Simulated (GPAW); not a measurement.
# TaTiCN (R3m) in GPAW: further runs

One crystal, TaTiCN, is run at these levels: LDA, PBEsol; tasks: single point.

Program: GPAW 26.7.0. These are calculated values, not measurements. Logs are shortened: lines on timing, memory, paths and dates and some standing lists are left out, and cuts for length are marked. The log counts tension as positive stress, the text compression.

## (1) The structure

Symmetry: R3m, No. 160, trigonal system. The conventional cell has a = 3.093 Å, b = 3.093 Å, c = 15.254 Å, α = 90.00°, β = 90.00°, γ = 120.00°. Around Ta (site symmetry 3m) lie 3 C at 2.18 Å and 3 N at 2.23 Å. Ti (site symmetry 3m) is surrounded by 3 C at 2.14 Å and 3 N at 2.23 Å. Around N (site symmetry 3m) lie 3 Ti at 2.23 Å and 3 Ta at 2.23 Å. C (site symmetry 3m) has 3 Ti at 2.14 Å and 3 Ta at 2.18 Å as nearest neighbours.

The cell comes from a database or a generator and needn't be the stable form of this composition.

## (2) Single point, LDA

File run.py:

```python
from ase import Atoms
from ase.dft.bandgap import bandgap
from ase.io import write
from ase.units import GPa
from gpaw import GPAW, PW

atoms = Atoms(['Ta', 'Ti', 'N', 'C'],
              cell=[[1.5465851296, 0.8929213409, 5.0847664385],
                    [-1.5465851296, 0.8929213409, 5.0847664385],
                    [0.0, -1.7858426818, 5.0847664385]],
              scaled_positions=[[0.746941, 0.746941, 0.746941],
                                [0.254392, 0.254392, 0.254392],
                                [0.50071, 0.50071, 0.50071],
                                [0.997956, 0.997956, 0.997956]],
              pbc=True)

calc = GPAW(mode=PW(600),
            xc='LDA',
            kpts={'size': (8, 8, 8), 'gamma': True},
            occupations={'name': 'fermi-dirac', 'width': 0.05},
            nbands=33,
            maxiter=120,
            txt='gpaw.txt')
atoms.calc = calc
energy = atoms.get_potential_energy()
forces = atoms.get_forces()
stress = atoms.get_stress()
calc.write('gs.gpw')
write('result.traj', atoms)
print(f'Energy: {energy:.6f} eV')
print('Forces (eV/A):')
print(forces.round(4))
print('Stress (GPa):', (stress / GPa).round(3))
print('Fermi level:', round(calc.get_fermi_level(), 4), 'eV')
print(f'Gap: {bandgap(calc)[0]:.4f} eV, direct: {bandgap(calc, direct=True)[0]:.4f} eV')
```

Potentials or basis: the program's PAW data sets (release 1.2.1) made for this functional, pw.

The run is started by

```bash
> OMP_NUM_THREADS=1 python run.py
```

gpaw.txt:

```text
__  _  _
 | _ |_)|_||  |
 |__||  | ||/\| - 26.7.0

Input parameters:
  mode=PW(ecut=600.0),
  kpts=MonkhorstPack(size=(8, 8, 8), gamma=True),
  maxiter=120,
  nbands=33,
  occupations=Occupations(name='fermi-dirac', width=0.05),
  xc=XC(name='LDA')

Diagonalizing LCAO Hamiltonian
Converting LCAO to pw mode

       C

       Ta

       N

       Ti

Atoms  # Å, Bohr magnetons
|   | symbol |         x |         y |         z |    initial magnetic moments |
|---|--------|-----------|-----------|-----------|-----------------------------|
| 0 |     Ta |  0.000000 | -0.000000 | 11.394062 | ( 0.0000,  0.0000,  0.0000) |
| 1 |     Ti |  0.000000 |  0.000000 |  3.880572 | ( 0.0000,  0.0000,  0.0000) |
| 2 |      N |  0.000000 | -0.000000 |  7.637980 | ( 0.0000,  0.0000,  0.0000) |
| 3 |      C | -0.000000 |  0.000000 | 15.223120 | ( 0.0000,  0.0000,  0.0000) |

Unit cell  # Å
| periodic |         x |         y |        z |  lengths |    angles |
|----------|-----------|-----------|----------|----------|-----------|
|      yes |  1.546585 |  0.892921 | 5.084766 | 5.389256 | 33.353953 |
|      yes | -1.546585 |  0.892921 | 5.084766 | 5.389256 | 33.353953 |
|      yes |  0.000000 | -1.785843 | 5.084766 | 5.389256 | 33.353953 |

Number of symmetries: 6
Symmetry operations  # r_c * U_cc + t_c -> r_c
|   | kind |            matrix            |
|---|------|------------------------------|
| 0 |  E   |  1, 0, 0,  0, 1, 0,  0, 0, 1 |
| 1 |  σ   |  1, 0, 0,  0, 0, 1,  0, 1, 0 |
| 2 |  σ   |  0, 1, 0,  1, 0, 0,  0, 0, 1 |
| 3 |  C3  |  0, 1, 0,  0, 0, 1,  1, 0, 0 |
| 4 |  C3  |  0, 0, 1,  1, 0, 0,  0, 1, 0 |
| 5 |  σ   |  0, 0, 1,  0, 1, 0,  1, 0, 0 |

BZ-sampling:
  Number of BZ points: 512
  Number of IBZ points: 65

  Monkhorst-Pack size: [8, 8, 8]
  Monkhorst-Pack shift: [0.0625, 0.0625, 0.0625]

K-points  # in reciprocal-cell coordinates
|     |                                coordinates |     weight |
|-----|--------------------------------------------|------------|
|   0 | (  0.00000000,   0.00000000,   0.00000000) | 0.00195312 |
|   1 | (  0.12500000,   0.00000000,  -0.12500000) | 0.01171875 |
|   2 | (  0.12500000,   0.00000000,   0.00000000) | 0.01171875 |
|   3 | (  0.12500000,   0.12500000,  -0.12500000) | 0.01171875 |
|   4 | (  0.12500000,   0.12500000,   0.00000000) | 0.01171875 |
|   5 | (  0.12500000,   0.12500000,   0.12500000) | 0.00390625 |
|   6 | (  0.25000000,  -0.12500000,  -0.12500000) | 0.01171875 |
|   7 | (  0.25000000,   0.00000000,  -0.25000000) | 0.01171875 |
|   8 | (  0.25000000,   0.00000000,  -0.12500000) | 0.02343750 |
|   9 | (  0.25000000,   0.00000000,   0.00000000) | 0.01171875 |
| ... |                                            |            |
|  64 | (  0.50000000,   0.50000000,   0.50000000) | 0.00195312 |

Plane wave coefficients: 1425
Cutoff: 600.0 eV

Spin-components: 1 (collinear spins)
Bands:           33
Projectors:      22
Spin-degeneracy: 2
Datatype:        complex128

Parallelization:
  kpt:    1
  domain: 1
  band:   1

Density:
  Valence electrons: 34.0
  Components: 1
  Grid points: [32 32 32]
  Charge: 0.0  # |e|

Potential:
  Grid points: [32 32 32]

species:
  Ta:
    name:    Tantalum
    Z:       73.0
    valence: 13
    core:    60
    charge:  0.0  # [|e|]
    compensation charges:
      type: gauss
      rc: 0.42  # [Å]
      lmax: 2
    cutoffs:
      filter: 2.36  # [Å]
      core: 3.45  # [Å]
    projectors
    | kind |    occ | energy [eV] | rcut [Å] |
    |------|--------|-------------|----------|
    |   5s |  2.000 |     -72.979 |    1.365 |
    |   6s |  2.000 |      -5.599 |    1.365 |
    |   5p |  6.000 |     -39.590 |    1.349 |
    |   6p |  0.000 |      -1.483 |    1.349 |
    |   5d |  3.000 |      -3.794 |    1.307 |
    |    d |        |      23.417 |    1.307 |

    Using partial waves for Ta as LCAO basis

  Ti:
    name:    Titanium
    Z:       22.0
    valence: 12
    core:    10
    charge:  0.0  # [|e|]
    compensation charges:
      type: gauss
      rc: 0.38  # [Å]
      lmax: 2
    cutoffs:
      filter: 2.23  # [Å]
      core: 1.02  # [Å]
    projectors
    | kind |    occ | energy [eV] | rcut [Å] |
    |------|--------|-------------|----------|
    |   3s |  2.000 |     -62.257 |    1.270 |
    |   4s |  2.000 |      -4.593 |    1.270 |
    |   3p |  6.000 |     -38.791 |    1.058 |
    |   4p |  0.000 |      -1.536 |    1.058 |
    |   3d |  2.000 |      -4.463 |    1.058 |
    |    d |        |      22.748 |    1.058 |

    Using partial waves for Ti as LCAO basis

  N:
    name:    Nitrogen
    Z:       7.0
    valence: 5
    core:    2
    charge:  0.0  # [|e|]
    compensation charges:
      type: gauss
      rc: 0.18  # [Å]
      lmax: 2
    cutoffs:
      filter: 1.11  # [Å]
      core: 0.96  # [Å]
    projectors
    | kind |    occ | energy [eV] | rcut [Å] |
    |------|--------|-------------|----------|
    |   2s |  2.000 |     -18.420 |    0.603 |
    |   2p |  3.000 |      -7.237 |    0.529 |
    |    s |        |       8.791 |    0.603 |
    |    p |        |      19.974 |    0.529 |
    |    d |        |       0.000 |    0.577 |

    Using partial waves for N as LCAO basis

  C:
    name:    Carbon
    Z:       6.0
    valence: 4
    core:    2
    charge:  0.0  # [|e|]
    compensation charges:
      type: gauss
      rc: 0.20  # [Å]
      lmax: 2
    cutoffs:
      filter: 1.14  # [Å]
      core: 1.14  # [Å]
    projectors
    | kind |    occ | energy [eV] | rcut [Å] |
    |------|--------|-------------|----------|
    |   2s |  2.000 |     -13.639 |    0.635 |
    |   2p |  2.000 |      -5.414 |    0.635 |
    |    s |        |      13.573 |    0.635 |
    |    p |        |      21.797 |    0.635 |
    |    d |        |       0.000 |    0.635 |

    Using partial waves for C as LCAO basis

Reference energy: -449585.945622  # eV

eigensolver:
  PPCG
  Converge bands: occupied
  niter=2

density mixing:
  MSR1-Mixer
  Pratt-step length: 0.05
  Maximum mixing coefficient: 0.75
  Old densities: 10
  SVD Regularization: 0.005
  Good broyden scale: 1.0
  Trust region scale: 1.0
  Backstep threshold: 4.0
  History deletion threshold: 6.0
  Fourier metric: weight=20.0, sigma=0.015

occupation numbers:
  Fermi-Dirac:
    width: 0.0500  # eV

poisson solver:
  ecut: 4800.0  # eV

xc functional:
  name: None

convergence criteria:
- Maximum [total energy] change in last 3 cyles: 0.0005 eV / valence electron
- Maximum integral of absolute [dens]ity change: 0.0001 electrons / valence electron
- Maximum integral of absolute [eigenst]ate change: 4e-08 eV^2 / valence electron
maximum number of iterations: 120

SCF iterations
|iter     | |      energy | eigst |  dens |
|---------|-|-------------|-------|-------|
|iter:   1| |  -46.943229 | +0.14 |       |
|iter:   2| |  -45.520278 | -2.13 | -0.86 |
|iter:   3| |  -42.517257 | -1.06 | -0.93 |
|iter:   4| |  -42.502464 | -2.81 | -1.65 |
|iter:   5| |  -42.559854 | -2.99 | -1.84 |
|iter:   6| |  -42.504464 | -3.28 | -1.80 |
|iter:   7| |  -42.504326 | -4.95 | -2.94 |
|iter:   8| |  -42.504356c| -5.65 | -3.39 |
|iter:   9| |  -42.504343c| -6.23 | -3.69 |
|iter:  10| |  -42.504346c| -7.16 | -4.04c|
|iter:  11| |  -42.504345c| -8.59c| -4.75c|

Converged in 11 steps
Energy contributions relative to reference atoms: (reference = -449585.945622)

Energy contributions:
  Kinetic:          26.661409
  Coulomb:         -29.701056
  Zero:             -0.201078
  External:          0.000000
  Xc:              -39.258289
  Entropy:          -0.010663
  Spinorbit:         0.000000
  ----------------------------
  Free energy:     -42.509677
  Extrapolated:    -42.504345

dipole moment: (-0.000000, 0.000000, 35.848640)  # |e|*Ang

Fermi level: 12.472
Eigenvalues  # (at kpt = [0.000, 0.000, 0.000])
| band index |      eig [eV] | occ [0-2] |
|------------|---------------|-----------|
|          0 |       -56.106 |     2.000 |
|        ... |               |           |
|         11 |         7.191 |     2.000 |
|         12 |         7.191 |     2.000 |
|         13 |        11.074 |     2.000 |
|         14 |        11.253 |     2.000 |
|         15 |        11.253 |     2.000 |
|         16 |        11.703 |     2.000 |
[... 8 lines left out ...]
|         25 |        19.436 |     0.000 |
|         26 |        20.296 |     0.000 |
|        ... |               |           |
|         32 |        33.196 |     0.000 |

No gap
No difference between direct/indirect transitions

Forces  # eV/Ang
|        x |        y |        z |
|----------|----------|----------|
|  0.00000 |  0.00000 |  0.04118 |  # Ta   0
|  0.00000 | -0.00000 | -0.03162 |  # Ti   1
| -0.00000 |  0.00000 | -0.17232 |  # N    2
|  0.00000 | -0.00000 |  0.16223 |  # C    3

Stress tensor  # eV/Ang^3
|        x |        y |        z |
|----------|----------|----------|
| 0.114930 | 0.000000 | 0.000000 |
| 0.000000 | 0.114930 | 0.000000 |
| 0.000000 | 0.000000 | 0.121361 |

# Writing to gs.gpw (mode='')
```

Wall time 1.8 min (1 thread of Arm Neoverse V2, shared host); peak memory 0.3 GiB.

What came out:

```yaml
Free_energy: -42.5097 eV
Pressure: -18.8 GPa
Largest_force: 0.172 eV/Å
Band_gap_on_the_k_mesh: none (metal or under the smearing width)
```

Forces on the atoms (eV/Å):
```
Ta   0.000  0.000  0.041
Ti   0.000  0.000 -0.032
N    0.000  0.000 -0.172
C    0.000  0.000  0.162
```

Caveat: the cutoff is short for stress and forces, so pressures can be off by a GPa or more; so large a pressure means that the cell lies far from this level's equilibrium, or that cutoff or potentials fall short; the program warned that so skewed a cell can give wrong results. Spin-orbit coupling is left out, which matters for the levels of Ta.

## (3) Single point, PBEsol

Edit run.py of step 2 so:

```diff
@@ -4,3 +4,5 @@
 from ase.units import GPa
-from gpaw import GPAW, PW
+from gpaw import GPAW, PW, setup_paths
+
+setup_paths.insert(0, '.')
 
@@ -17,3 +19,3 @@
 calc = GPAW(mode=PW(600),
-            xc='LDA',
+            xc='PBEsol',
             kpts={'size': (8, 8, 8), 'gamma': True},
```

Potentials or basis: PAW data sets generated in the run's folder for this functional, pw.

The run is started by

```bash
> gpaw-setup -f PBEsol C N Ta Ti
> OMP_NUM_THREADS=1 python run.py
```

Run time: 2 min. Hardware: 1 thread of Arm Neoverse V2, shared host; peak memory 0.3 GiB.

Results (log left out):

| Property | Result |
| --- | --- |
| Free energy | -40.7116 eV |
| Pressure | -11.7 GPa |
| Largest force | 0.067 eV/Å |
| Band gap on the k mesh | none (metal or under the smearing width) |

Forces on the atoms (eV/Å):
```
Ta   0.000  0.000  0.067
Ti   0.000  0.000 -0.050
N    0.000  0.000 -0.063
C    0.000  0.000  0.046
```

Stress tensor (GPa, compression positive):
```
-11.34   0.00   0.00
  0.00 -11.34   0.00
  0.00   0.00 -12.33
```

Levels at points of the mesh, in eV from the Fermi level:
```tsv
k point	band 13	band 14	band 15	band 16	band 17	band 18	band 19	band 20	band 21	band 22
(0.00, 0.00, 0.00)	-5.30	-1.41	-1.23	-1.23	-0.76	-0.76	-0.76	0.76	0.76	2.28
(0.50, 0.00, 0.00)	-5.49	-4.70	-4.23	-3.47	-1.04	0.38	2.08	2.47	3.53	3.87
(0.50, 0.50, 0.00)	-5.30	-4.61	-3.58	-2.43	-2.29	1.94	2.06	2.17	2.72	3.71
(0.50, 0.50, 0.50)	-4.54	-4.54	-3.42	-3.42	0.28	0.28	0.55	0.95	0.95	1.20
```

Caveat: the cutoff is short for stress and forces, so pressures can be off by a GPa or more; the program warned that so skewed a cell can give wrong results. Spin-orbit coupling is left out, which matters for the levels of Ta.
